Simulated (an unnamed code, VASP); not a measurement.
This is a calculation of HfS2 for VASP 6.6.1.

The input POSCAR:

```
HfS2
1.0
    3.6396641800      0.0000000000      0.0000000000
   -1.8198320900      3.1520416411      0.0000000000
    0.0000000000      0.0000000000      6.0555624700
Hf S
1 2
Direct
    0.0000000000      0.0000000000      0.0000000000
    0.3333333333      0.6666666667      0.2360479500
    0.6666666667      0.3333333333      0.7639520500
```

File INCAR.step1:

```
SYSTEM = HfS2
PREC     = Accurate       ! precision mode
ENCUT    = 520            ! plane-wave cutoff, eV
EDIFF    = 1E-5           ! SCF threshold, eV
ISMEAR   = -1             ! smearing method
SIGMA    = 0.05           ! smearing width, eV
LREAL    = .FALSE.        ! projectors in reciprocal space
LASPH    = .TRUE.         ! aspherical terms in the spheres
NELM     = 60             ! most SCF steps
ALGO     = Normal         ! electronic algorithm
ISIF     = 2              ! what is computed and relaxed
LWAVE    = .TRUE.         ! write WAVECAR
LCHARG   = .FALSE.        ! write CHGCAR
LMAXMIX  = 4              ! l up to which the mixer works
NBANDS   = 18             ! bands
GGA      = PE             ! functional
```

File INCAR.step2:

```
SYSTEM = HfS2
PREC     = Accurate       ! precision mode
ENCUT    = 520            ! plane-wave cutoff, eV
EDIFF    = 1E-6           ! SCF threshold, eV
ISMEAR   = -1             ! smearing method
SIGMA    = 0.05           ! smearing width, eV
LREAL    = .FALSE.        ! projectors in reciprocal space
LASPH    = .TRUE.         ! aspherical terms in the spheres
NELM     = 60             ! most SCF steps
ALGO     = Normal         ! electronic algorithm
ISIF     = 2              ! what is computed and relaxed
LWAVE    = .FALSE.        ! write WAVECAR
LCHARG   = .FALSE.        ! write CHGCAR
LMAXMIX  = 4              ! l up to which the mixer works
GGA      = PS             ! functional
LHFCALC  = .TRUE.         ! exact exchange
HFSCREEN = 0.2            ! screening, 1/A
PRECFOCK = Fast         
NBANDS   = 18             ! bands
ISTART   = 1
```

The input KPOINTS:

```
Automatic mesh
0
G
  4 4 3
  0 0 0
```

File KPOINTS_OPT:

```
path GMKGALHA,LM,KH
10
line-mode
reciprocal
 0.0000000000  0.0000000000  0.0000000000  G
 0.5000000000  0.0000000000  0.0000000000  M

 0.5000000000  0.0000000000  0.0000000000  M
 0.3333333333  0.3333333333  0.0000000000  K

 0.3333333333  0.3333333333  0.0000000000  K
 0.0000000000  0.0000000000  0.0000000000  G

 0.0000000000  0.0000000000  0.0000000000  G
 0.0000000000  0.0000000000  0.5000000000  A

 0.0000000000  0.0000000000  0.5000000000  A
 0.5000000000  0.0000000000  0.5000000000  L

 0.5000000000  0.0000000000  0.5000000000  L
 0.3333333333  0.3333333333  0.5000000000  H

 0.3333333333  0.3333333333  0.5000000000  H
 0.0000000000  0.0000000000  0.5000000000  A

 0.5000000000  0.0000000000  0.5000000000  L
 0.5000000000  0.0000000000  0.0000000000  M

 0.3333333333  0.3333333333  0.0000000000  K
 0.3333333333  0.3333333333  0.5000000000  H
```

Potentials or basis: VASP PAW PBE potentials, release 64 (Hf_pv, S).

Launch:

```bash
$ cat potpaw_PBE.64/Hf_pv/POTCAR potpaw_PBE.64/S/POTCAR > POTCAR
$ cp INCAR.step1 INCAR
$ mpirun -np 1 vasp_std > vasp.out
$ cp INCAR.step2 INCAR
$ mpirun -np 1 vasp_std > vasp.out
```

Problem. Translate it to the unnamed code. Potentials there: unnamed-code PAW.

Solution. As run (the cutoff follows the program's own potentials):

Contents of input.yaml:

```yaml
crystal:
  lattice:
    - [3.63966418, 0.0, 0.0]
    - [-1.81983209, 3.1520416411, 0.0]
    - [0.0, 0.0, 6.05556247]
  atoms:
    - { symbol: Hf, position: [0.0, 0.0, 0.0] }
    - { symbol: S, position: [0.3333333333, 0.6666666667, 0.23604795] }
    - { symbol: S, position: [0.6666666667, 0.3333333333, 0.76395205] }
hamiltonian:
  xc:
    exchange: hjs_pbesol
    correlation: pbesol
    exx: { coeff: 0.25, omega: 0.207 }
  pseudopotentials: { kind: paw }
kpoints:
  mp_grid: { grid: [4, 4, 3] }
  band_path:
    path:
      - [[0.0, 0.0, 0.0], [0.5, 0.0, 0.0], [0.3333333333, 0.3333333333, 0.0], [0.0, 0.0, 0.0], [0.0, 0.0, 0.5], [0.5, 0.0, 0.5], [0.3333333333, 0.3333333333, 0.5], [0.0, 0.0, 0.5]]
      - [[0.5, 0.0, 0.5], [0.5, 0.0, 0.0]]
      - [[0.3333333333, 0.3333333333, 0.0], [0.3333333333, 0.3333333333, 0.5]]
    npoints: 4
scf:
  occupations: { method: fermi_dirac, width: 0.05 }
  n_extra_bands: 7
output:
  forces: true
  stress: true
  eigenvalues: true
  fatbands: false
```

Potentials or basis: unnamed-code PAW.

Launch:

```bash
$ dft run input.yaml --threads 2 --pin off --max-ram 5632MiB --backend cpu --events-out ev --progress --plain --runs-dir out
```

Both were run:

|  | VASP | unnamed code | unnamed code less VASP |
| --- | --- | --- | --- |
| gap on the k mesh at the Fermi level (eV) | 2.01 | 2.02 | +0.006 |
| least direct gap on the mesh (eV) | 2.91 | 2.91 | +0.006 |
| gap along the band path (eV) | 1.92 | 1.92 | +0.005 |
| pressure (GPa) | -2.3 | -1.0 | +1.24 |
| largest component of the traceless stress (GPa) | 0.42 | 0.16 | -0.258 |
| rms of the force components (eV/Å) | 0.121 | 0.057 | -0.0645 |

Atom by atom the forces differ by 0.065 eV/Å (rms over components). The two sets of potentials don't hold the same shells in valence.

Caveats: the k mesh is coarse (spacing up to 0.50 Å⁻¹), so the values aren't converged, least of all with exact exchange; spin-orbit coupling is left out, which moves the levels of the heavy elements; the PAW data sets were made with another functional, which shifts forces and pressure a little (VASP); the mesh misses the band edges, which the band path finds closer together (VASP); the k mesh misses the band edges, so the gap on the mesh is wider than the one along the path (unnamed code); the PAW data sets come from PBE, with cores solved anew for the run's functional, which leaves a small shift of forces and pressure (unnamed code); the thresholds are loose for stress (unnamed code).

How long it took:

|  | VASP | unnamed code |
| --- | --- | --- |
| wall time | not given | 5.8 min |
| run on | 1 core | 2 threads |
| processor | Intel Xeon Platinum 8559C (Emerald Rapids) | Intel Xeon at 2.5 GHz (Skylake/Cascade Lake) |
| launch command | `mpirun -np 1 vasp_std > vasp.out` | `dft run input.yaml --threads 2 --pin off --max-ram 5632MiB --backend cpu --events-out ev --progress --plain --runs-dir out` |

Each time is that of a single run on a host shared with other jobs, which can slow it. A time includes anything else that the run computed. The unnamed code was a development build. These times show the scale of the cost.
